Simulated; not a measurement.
**InP (F-43m), one atom moved along a line**

Computed with DFT PBE, scalar-relativistic, plane waves, PAW. Settings: plane waves to 420 eV, k-mesh 6×6×6 (Γ-centred), Gaussian smearing 0.05 eV. No spin polarisation. Energies are free energies at this smearing, counted from the undisturbed cell; pressure is positive in compression.

The starting cell (relaxed at this level):

```xyz
8
Lattice="5.9601 0.0000 0.0000 0.0000 -5.9601 0.0000 0.0000 0.0000 -5.9601" Properties=species:S:1:pos:R:3 pbc="T T T"
In    0.0000   -2.9800   -2.9800
In    2.9800    0.0000   -2.9800
In    2.9800   -2.9800    0.0000
In    0.0000    0.0000    0.0000
P     4.4701   -4.4701   -4.4701
P     1.4900   -1.4900   -4.4701
P     1.4900   -4.4701   -1.4900
P     4.4701   -1.4900   -1.4900
```

Atom 5 (P) is moved by x along the Cartesian unit vector (0.000, 0.000, 1.000); the cell and all other atoms stay fixed.

```tsv
x (Å)	ΔE (meV/cell)
-0.4500	868.4
-0.2700	321.8
-0.0900	36.3
0.0000	0.0
0.1350	81.4
0.1800	144.3
0.2250	224.5
0.3150	435.5
0.3600	565.0
0.4050	709.6
```

Q: Predict the force along x on the moved atoms (eV/Å) at each point.

A:
| x (Å) | force along x on the moved atoms (eV/Å) |
| --- | --- |
| -0.4500 | 3.68 |
| -0.2700 | 2.35 |
| -0.0900 | 0.80 |
| 0.0000 | 0.00 |
| 0.1350 | -1.20 |
| 0.1800 | -1.59 |
| 0.2250 | -1.97 |
| 0.3150 | -2.70 |
| 0.3600 | -3.05 |
| 0.4050 | -3.37 |

Cost: 10 runs of about 3.2 core-minutes in all, on Intel Xeon 6975P-C (Granite Rapids) (shared hosts).